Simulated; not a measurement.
## LaSiIr from LDA upwards

Start: a database entry of this compound, its volume slightly rescaled.

```
CELL_PARAMETERS angstrom
6.37378 0.00000 0.00000
0.00000 6.37378 0.00000
0.00000 0.00000 6.37378
ATOMIC_POSITIONS crystal
La 0.13250 0.13250 0.13250
La 0.36750 0.86750 0.63250
La 0.63250 0.36750 0.86750
La 0.86750 0.63250 0.36750
Ir 0.42300 0.42300 0.42300
Ir 0.07700 0.57700 0.92300
Ir 0.92300 0.07700 0.57700
Ir 0.57700 0.92300 0.07700
Si 0.83900 0.83900 0.83900
Si 0.66100 0.16100 0.33900
Si 0.33900 0.66100 0.16100
Si 0.16100 0.33900 0.66100
```

Atoms and cell were relaxed at zero pressure with plane-wave PAW DFT (one set of PAW datasets, made under PBE, for all functionals; 420 eV, r2SCAN 500 eV; 4×4×4 Γ-centred mesh, fermi-dirac occupations of width 0.020 eV; no spin polarisation, no spin-orbit coupling, no dispersion correction), keeping the symmetry (P2_13, No. 198).

Q: Which functional gives the smallest cell, and how wide is the spread?

A: The relaxed conventional cells:

| functional | a (Å) | volume (Å³/atom) | formation energy (eV/atom) |
| --- | --- | --- | --- |
| LDA | 6.320 | 21.04 | -0.964 |
| PBEsol | 6.362 | 21.46 | -0.960 |
| PBE | 6.430 | 22.15 | -0.978 |
| r2SCAN | 6.412 | 21.97 | -1.094 |

LDA gives the smallest volume and PBE the largest, 5.3 % more, the usual order, since LDA overbinds and PBE's gradient terms loosen the lattice. PBEsol lies 2.0 % and r2SCAN 4.4 % over LDA. The formation energies span 0.13 eV an atom, lowest under r2SCAN.

Caveats: each relaxation keeps the start's symmetry, so a distorted cell may lie lower; computed cells are at 0 K with fixed nuclei; no spin-orbit coupling, which moves formation energies of heavy elements; formation energies are at zero smearing against the elements' usual phases under the same functional, gases as free molecules, uncorrected.

Cost: 5 timed runs behind this (inputs of 12 atoms) needed 28 s to 1.8 min of wall time each (median 34 s), on 4 threads of Intel Xeon 6975P-C (Granite Rapids). Launch command: `dft run input.yaml --threads 4 --pin off --max-ram 10240MiB --backend cpu --events-out ev --progress --plain --runs-dir out`. The hosts were shared, so the times are rough. The program was a development build.
